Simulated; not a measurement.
The system is NiO2.

```
Ni O
1.0
     1.40213    0.80952    6.97429
    -1.40213    0.80952    6.97429
     0.00000   -1.61904    6.97429
Ni O
1 2
Direct
  0.00000 0.00000 0.00000
  0.37879 0.37879 0.37879
  0.62121 0.62121 0.62121
```

The cell comes from a database or a generator and needn't be the stable form of this composition.

Base run:

| Item | Value |
| --- | --- |
| Program | unnamed code |
| Functional | PBEsol |
| Potentials or basis | all-electron LAPW, scalar-relativistic |
| Cutoff | 439 eV (chosen from the basis error) |
| Basis error allowed | 0.002 eV/atom |
| k mesh | 11 × 11 × 11 |
| Occupations | fermi-dirac, width 0.05 eV |
| Spin | collinear spin, ferromagnetic start |
| Starting moments | [1.0, 0.0, 0.0] μB |
| Hubbard terms | Ni d U = 6 eV |

Its results: band gap on the k mesh 1.83 eV, indirect (least direct gap 1.94 eV); pressure -3.2 GPa; net moment 0.00 μB per cell; largest force 0.306 eV/Å.

Task: The run is repeated on the same cell with these changes: hubbard terms from Ni d U = 6 eV to none. What comes out?

Result: Band gap on the k mesh 1.26 eV, indirect (least direct gap 1.52 eV); pressure -3.8 GPa; net moment 0.00 μB per cell; largest force 0.504 eV/Å.

The U term pushes filled and empty states of the shell apart.

Caveats: an odd mesh through Γ misses points on the zone boundary, where band edges often lie; the starting moments weren't kept; the magnetic state may not be the lowest (some runs); U is the effective U less J, on atomic orbitals that reach past the spheres (some runs).

Run times: of two timed runs behind this (inputs of 3 atoms), the shorter took 42 s of wall time and the longer 68 s, on 4 threads of Arm Neoverse V2. Launch command: `dft run input.yaml --threads 4 --pin off --max-ram 12288MiB --backend cpu --events-out ev --progress --plain --runs-dir out`. The hosts were shared with other jobs. The program was a development build.
